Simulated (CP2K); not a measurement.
LaN:

```
La N
1.0
     3.74059    0.00000    0.00000
     1.87030    3.23945    0.00000
     1.87030    1.07982    3.05418
La N
1 1
Direct
  0.00000 0.00000 0.00000
  0.50000 0.50000 0.50000
```

```yaml
Program: CP2K 2026.2
Task: single point
Functional: PBE
Potentials_or_basis: GTH_POTENTIALS La GTH-PBE-q11; POTENTIAL_UZH N GTH-PBE-q5; TZVP-MOLOPT-SR-GTH, TZVP-MOLOPT-PBE-GTH basis
Density_cutoff: 6123 eV
k_mesh: 9 × 9 × 9
Occupations: fermi-dirac, width 0.05 eV
Spin: no spin polarisation
```

On this cell: pressure 2.7 GPa; largest force zero by symmetry; band gap on the k mesh none (metal or under the smearing width).

The same run follows on a disturbed copy (atoms moved at random, drawn with an rms of 0.05 Å):

```
La N
1.0
     3.74059    0.00000    0.00000
     1.87030    3.23945    0.00000
     1.87030    1.07982    3.05418
La N
1 1
Direct
  0.01143 0.98944 0.98186
  0.50031 0.48871 0.50546
```

**Question.** What changes?

**Answer.** The energy (extrapolated to zero smearing) moves by -2.5 meV/atom; pressure 2.8 GPa; largest force 0.090 eV/Å; band gap on the k mesh 0.18 eV, indirect (least direct gap 0.23 eV).

Forces on the atoms (eV/Å):
```
La  -0.001 -0.020 -0.088
N    0.002  0.020  0.087
```

Stress tensor (GPa, compression positive):
```
 2.69 -0.01  0.01
-0.01  3.00  0.21
 0.01  0.21  2.78
```

The energy falls, though the first cell shows no forces: that form is unstable against this distortion, unless noise or another electronic state is at work.

Caveats: the basis of atomic orbitals isn't converged, which shifts pressures, moduli and gaps; spin-orbit coupling is left out, which moves the levels of the heavy elements (some runs); an odd mesh through Γ misses points on the zone boundary, where band edges often lie (some runs).

Of two timed runs behind this (PBE single point; inputs of 2 atoms), the shorter took 2.3 min of wall time and the longer 3.1 min, on one thread of Arm Neoverse V1. Launch command: `OMP_NUM_THREADS=1 cp2k.psmp -i lan_scf.inp -o lan_scf.out`. The hosts were shared with other jobs.
